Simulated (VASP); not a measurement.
Runs of VASP 6.6.1 on Cs2SnBr6. The structure is cubic, space group Fm-3m (No. 225). The conventional cell has a = 10.816 Å, b = 10.816 Å, c = 10.816 Å, α = 90.00°, β = 90.00°, γ = 90.00°. Around Cs (site symmetry -43m) lie 12 Br at 3.82 Å. Sn (site symmetry m-3m) is surrounded by 6 Br at 2.62 Å. Around Br (site symmetry 4mm) lie 1 Sn at 2.62 Å. The cell is a database's computed one.

| task | level | potentials or basis | spin | cell | cutoff (eV) | gap on the mesh (eV) | pressure (GPa) | largest force (eV/Å) |
| --- | --- | --- | --- | --- | --- | --- | --- | --- |
| band structure | PBE | VASP PAW PBE potentials, release 64 (Cs_sv, Sn_d, Br) | SOC, no magnetisation | as given | 520 | - | 1.8 | 0.20 |
| relaxation of cell and atoms | PBEsol | VASP PAW PBE potentials, release 64 (Cs_sv, Sn_d, Br) | off | relaxed | 600 | 1.27 | 0.0 | - |
| band structure | LDA | VASP PAW LDA potentials, release 64 (Cs_sv, Sn_d, Br) | off | as given | 520 | (a) | (b) | 0.07 |
| band structure | PBE | VASP PAW PBE potentials, release 64 (Cs_sv, Sn_d, Br) | off | as given | 520 | 1.35 | 1.8 | 0.18 |

Alike in all rows: k mesh 4 × 4 × 4; smearing gaussian 0.03 eV.

**Question.** Estimate the missing entries.

**Answer.** (a) 1.15; (b) -1.4.

Caveats: spin-orbit coupling is left out, which moves the levels of the heavy elements (some runs); the relaxation stopped at its first step, so nothing moved (some runs); the PAW data sets were made with another functional, which shifts forces and pressure a little (some runs).

A k mesh can miss the band edges, and rows without SOC leave out spin-orbit coupling on Br, Cs, Sn.

Wall-clock times with 9 atoms in the input: PBEsol cell relaxation, 80 s; PBE band structure, 16 min; LDA band structure, 18 min; PBE band structure with spin-orbit coupling, 91 min. They ran on 4 MPI ranks of Intel Xeon Platinum 8259CL (Skylake/Cascade Lake). Launch command of the longest: `mpirun -np 4 vasp_ncl > vasp.out`. Each time covers all that its run computed. The hosts were shared with other jobs.
